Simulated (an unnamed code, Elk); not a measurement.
# Cd: levels with and without spin–orbit coupling

```
Cd
1.0
     2.97887    0.00000    0.00000
    -1.48944    2.57978    0.00000
     0.00000    0.00000    5.61765
Cd
2
Direct
  0.33333 0.66667 0.25000
  0.66667 0.33333 0.75000
```

Atoms are numbered in the order listed.

The cell is COD entry 9008490, as deposited and not checked against the literature; nothing was relaxed.

Methods: DFT, PBE, all-electron APW+lo, Dirac cores, scalar-relativistic bands (Elk 11.2.3 with local patches); DFT, PBE, all-electron APW+lo, Dirac cores, scalar-relativistic bands with second-variational spin-orbit coupling (Elk 11.2.3 with local patches).

Settings: a Γ-centred 13×13×6 k mesh, Fermi–Dirac smearing of 0.0816 eV, R·Kmax = 8 on the mean sphere radius, lmax = 10, no spin polarisation; the unnamed code's LAPW agrees with Elk's plain run of this crystal in finding no gap (where the two part, Elk's levels and gaps are left out).

Levels between -8 and 5 eV, each run counted from its own valence-band top where it has a gap, else its Fermi level. Scalar levels are listed once for both spins; with the coupling every spinor state is counted. Levels near the edges of the range can cross them.

Problem. At K (0.333, 0.333, 0.000) the scalar-relativistic levels are 0.03 (×2), 0.42, 4.37, 4.88 (×2). What are they with spin–orbit coupling?

Solution. -0.01 (×2), 0.07 (×2), 0.42 (×2), 4.35 (×2), 4.76 (×2), 4.97 (×2).

Wall times with 2 atoms in the input: unnamed code, 33 s on one thread of Arm Neoverse V1. The times give a sense of scale. The hosts were shared, and the unnamed code was a development build.
